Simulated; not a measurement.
**All-electron card of AlClO**

```xyz
6
Lattice="3.6100 0.0000 0.0000 0.0000 3.6200 0.0000 0.0000 0.0000 7.6700" Properties=species:S:1:pos:R:3 pbc="T T T"
Al    0.0000    1.8100    0.5369
Al    1.8050    0.0000    7.1331
Cl    1.8050    1.8100    2.3010
Cl    0.0000    0.0000    5.3690
O     1.8050    1.8100    7.2098
O     0.0000    0.0000    0.4602
```

Atoms are numbered in the order listed.

The cell comes from COD entry 9009194, which wasn't checked; take it as a given geometry.

Methods: DFT, PBE, all-electron LAPW, scalar-relativistic; DFT, PBE, PAW with the program's default frozen-core files, scalar-relativistic.

For LAPW: a Γ-centred 7×7×4 k mesh, Fermi–Dirac smearing of 0.03 eV, basis error target 0.5 meV/atom, no spin polarisation. PAW takes a cutoff of 420 eV at this cell. The runs share mesh, smearing and spin set-up. Values come from LAPW unless marked.

| Property | Result |
| --- | --- |
| Largest force | 0.1100 Ry/bohr on Al2 |
| Volume per atom | 112.7 bohr³ |

Q: Give the computed value. Band gap.

A: 3.51 eV, indirect from the line Z (0, 0, 0.5)–U (0.5, 0, 0.5) to Γ.

Q: Bader charges (from the PAW run): what does the calculation give?

A: Al1 +2.50, Cl3 -0.77, O5 -1.73 e.

Q: Predict this quantity. Löwdin charges (with 0.27 e of the cell spilling out of the atomic basis, so their sizes and signs hang on that basis).

A: Al1 1.12, Cl3 -0.22, O5 -0.76 e.

Q: Predict this quantity. Pressure at this cell.

A: -2.25 GPa.

Q: Predict this quantity. Stress xx, yy, zz (compression positive).

A: -13.83, 5.63, 1.46 GPa.

Q: Give the computed value. Smallest direct gap on the path.

A: 3.68 eV.

Of two timed runs behind this (inputs of 6 atoms), the shorter took 70 s of wall time and the longer 1.7 min, on 2 threads (processor not recorded). The program was a development build.
